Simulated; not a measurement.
Space group Cmcm (No. 63). a = 4.029 Å, b = 11.592 Å, c = 4.457 Å, α = 90.00°, β = 90.00°, γ = 90.00°
| atom | site | symmetry | x | y | z |
| --- | --- | --- | --- | --- | --- |
| Ca | 4c | m2m | 0.0000 | 0.6469 | 0.7500 |
| Ga | 4c | m2m | 0.0000 | 0.9313 | 0.7500 |

Equation of state of this CaGa structure (not necessarily the ground state), with shape and atoms relaxed at each volume where symmetry leaves them free. It has no gap at any of these volumes. Level of theory: DFT PBE, scalar-relativistic, plane waves, PAW.

Settings: cutoff 420 eV, Γ-centred mesh 10×10×10 on the computed 4-atom cell, Gaussian smearing of 0.10 eV; no spin polarisation.

```csv
V (Å³/atom),E − E(largest V) (meV/atom),P (GPa)
22.898,42.25,5.93
23.679,17.80,4.12
24.460,1.61,2.54
25.240,-7.36,1.18
26.021,-10.10,0.00
26.801,-7.48,-1.00
27.582,0.00,-1.68
```

Q: Fit a third-order Birch–Murnaghan equation to E(V).

A: V0 = 26.01 Å³/atom, B0 = 37 GPa, B0' = 3.6.

1 further run of this set didn't finish or converge.

Wall-clock times with 4 atoms in the input, where recorded: PBE fixed-volume relaxation (6 runs), 2 to 4.3 min each on one thread (processor not recorded); PBE cell relaxation, 5.6 min on one thread of Arm Neoverse V2. This isn't a like-for-like benchmark. Some hosts were shared with other jobs. The program was a development build.
